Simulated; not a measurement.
Zone-centre phonons of W$_{3}$N$_{4}$: input and output

Computed with an electronic-structure code, DFT PBE, scalar-relativistic, plane waves, PAW.

Launched with:
```bash
dft run input.yaml --threads 2 --pin off --max-ram 6144MiB --backend cpu --events-out ev --progress --plain --runs-dir out
```

Input (bare energies are in eV):
```yaml
crystal:
  lattice:
    - [4.2172979724, 0.0, 0.0]
    - [0.0, 4.2172979724, 0.0]
    - [0.0, 0.0, 4.2172979724]
  atoms:
    - { symbol: W, position: [0.5, 0.5, 0.0] }
    - { symbol: W, position: [0.0, 0.5, 0.5] }
    - { symbol: W, position: [0.5, 0.0, 0.5] }
    - { symbol: "N", position: [0.5, 0.5, 0.5] }
    - { symbol: "N", position: [0.5, 0.0, 0.0] }
    - { symbol: "N", position: [0.0, 0.5, 0.0] }
    - { symbol: "N", position: [0.0, 0.0, 0.5] }
basis:
  ecutwfc: 420
kpoints:
  mp_grid: { grid: [8, 8, 8] }
hamiltonian:
  xc: pbe
scf:
  occupations: { method: fermi_dirac, width: 0.15 }
output:
  eigenvalues: true
phonons:
  method: dfpt
  eigenvectors: true
```

The end of the output:
```
--- Phonons (Γ-DFPT): 5 representative perturbations + reference, on 125 of 512 k-points (Σ response iterations 15) ---
  k mesh reduced under 8 symmetry operations, with k and −k counted as one. Each operation leaves every solved displacement unchanged or reverses it
  ASR residual: 2.595e-3 → 0.000e0 eV/Å²; symmetrization residual: 4.763e-6 eV/Å²
  ASR residual per site (eV/Å²): 2.59e-3 2.59e-3 2.59e-3 4.11e-4 3.06e-4 3.06e-4 3.06e-4
  Γ frequencies (cm⁻¹): -311.88 -311.88 -311.88 -96.82 -96.82 -96.82 0.00 0.00 0.00 294.35 294.35 294.35 395.35 395.35 395.35 405.31 405.31 405.31 447.53 447.53 447.53
  non-analytic LO–TO correction: not included (Born effective charges unavailable; polar crystals: no LO–TO splitting at Γ)
```

Time: 56 s on 2 threads of Intel(R) Xeon(R) 6975P-C (Granite Rapids), on a shared host, peak memory 1.4 GiB.

In a metal, frequencies and elastic constants depend on the k mesh and the smearing, soft modes and shear constants most. Spin–orbit coupling is left out, which can shift energies with elements as heavy as these.

Negative frequencies stand for imaginary ones: the cell is unstable against these modes.